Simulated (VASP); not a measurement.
Crystal: TmB2.

```
CELL_PARAMETERS angstrom
3.25730 0.00000 0.00000
-1.62865 2.82090 0.00000
0.00000 0.00000 3.74730
ATOMIC_POSITIONS crystal
Tm 0.00000 0.00000 0.00000
B 0.66667 0.33333 0.50000
B 0.33333 0.66667 0.50000
```

Base run:

* Program: VASP 6.6.1
* Functional: revPBE
* Potentials or basis: VASP PAW PBE potentials, release 64 (Tm, B)
* Cutoff: 520 eV
* k mesh: 7 × 7 × 5
* Occupations: fermi-dirac, width 0.05 eV
* Spin: collinear spin, ferromagnetic start
* Starting moments: [2.0, 0.0, 0.0] μB

Its results: net moment 1.62 μB per cell.

Problem. The run is repeated on the same cell with these changes: functional from revPBE to r2SCAN. What comes out?

Solution. Net moment 1.84 μB per cell; site moments Tm +1.80; B -0.01 μB.

Caveats: the magnetic or orbital state may not be the lowest.

Of two timed runs behind this (inputs of 3 atoms), the shorter needed 6.2 min of wall time and the longer 18 min, on one MPI rank of Intel Xeon Platinum 8259CL (Skylake/Cascade Lake). The hosts were shared with other jobs.
